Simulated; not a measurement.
Runs of the program on NbRh. The structure is tetragonal, space group P4/mmm (No. 123). The conventional cell has a = 2.842 Å, b = 2.842 Å, c = 3.809 Å, α = 90.00°, β = 90.00°, γ = 90.00°. Rh (site symmetry 4/mmm) has 8 Nb at 2.77 Å and 4 Rh at 2.84 Å as nearest neighbours. Nb (site symmetry 4/mmm) is surrounded by 8 Rh at 2.77 Å and 4 Nb at 2.84 Å.

| task | level | potentials or basis | spin | k mesh | cutoff (eV) | basis error allowed | pressure (GPa) | V0 of scaled cells (Å³/atom) | B0 (GPa) |
| --- | --- | --- | --- | --- | --- | --- | --- | --- | --- |
| band structure | PBEsol | all-electron LAPW, inner shells corrected to Dirac's equation | off | 9 × 9 × 7 | 247 | 0.001 eV/atom | -1.0 | - | - |
| equation of state | PBEsol | all-electron LAPW, scalar-relativistic | off | 9 × 9 × 7 | - | 0.001 eV/atom | - | 15.32 | 243 |
| band structure | PBEsol | all-electron LAPW, relativistic spinors | SOC, no magnetisation | 7 × 7 × 5 | 248 | 0.001 eV/atom | (b) | - | - |
| band structure | r2SCAN | all-electron LAPW, scalar-relativistic | off | 9 × 9 × 7 | 247 | 0.001 eV/atom | (a) | - | - |
| band structure | PBEsol | all-electron LAPW, scalar-relativistic | off | 9 × 9 × 7 | 247 | 0.001 eV/atom | -1.0 | - | - |
| band structure | LDA | all-electron LAPW, scalar-relativistic | off | 9 × 9 × 7 | 247 | 0.001 eV/atom | -6.0 | - | - |
| equation of state | r2SCAN | all-electron LAPW, scalar-relativistic | off | 9 × 9 × 7 | - | 0.001 eV/atom | - | 15.62 | (c) |
| band structure | PBEsol | all-electron LAPW, scalar-relativistic | off | 7 × 7 × 5 | 247 | 0.001 eV/atom | -0.5 | - | - |
| band structure | PBEsol | all-electron LAPW, non-relativistic | off | 9 × 9 × 7 | 248 | 0.001 eV/atom | 3.8 | - | - |
| equation of state | LDA | all-electron LAPW, scalar-relativistic | off | 9 × 9 × 7 | - | 0.001 eV/atom | - | 15.01 | 258 |
| band structure | PBEsol | all-electron PAW datasets made for the crystal | off | 9 × 9 × 7 | 280 | - | -1.0 | - | - |
| equation of state | PBEsol | all-electron LAPW, scalar-relativistic | off | 9 × 9 × 7 | - | 0.0005 eV/atom | - | 15.32 | 243 |

Alike in all rows: cell as given; smearing fermi-dirac 0.05 eV.

Q: Fill in the values left out.

A: (a) 3.7; (b) -0.4; (c) 235.

Caveats: the cell was scaled at fixed shape and fractional positions, which overstates the stiffness of a crystal with free parameters, most of all of layers and chains (some runs); the k mesh is thin for a metal, which can move the energy by tens of meV per atom (some runs); relativity is left out, which matters for the heavier elements (some runs).

Not every run made on this cell is shown here.

Wall-clock times with 2 atoms in the input: PBEsol band structure (5 runs), 12 to 43 s each; r2SCAN band structure, 24 s; LDA band structure, 41 s; PBEsol band structure with spin-orbit coupling, 92 s; LDA equation of state, 2.2 min; PBEsol equation of state (2 runs), 2 to 2.7 min each; r2SCAN equation of state, 2.6 min. They ran on one thread of various AMD EPYC, Arm Neoverse and Intel Xeon processors. This isn't a like-for-like benchmark. The hosts were shared with other jobs. The program was a development build.
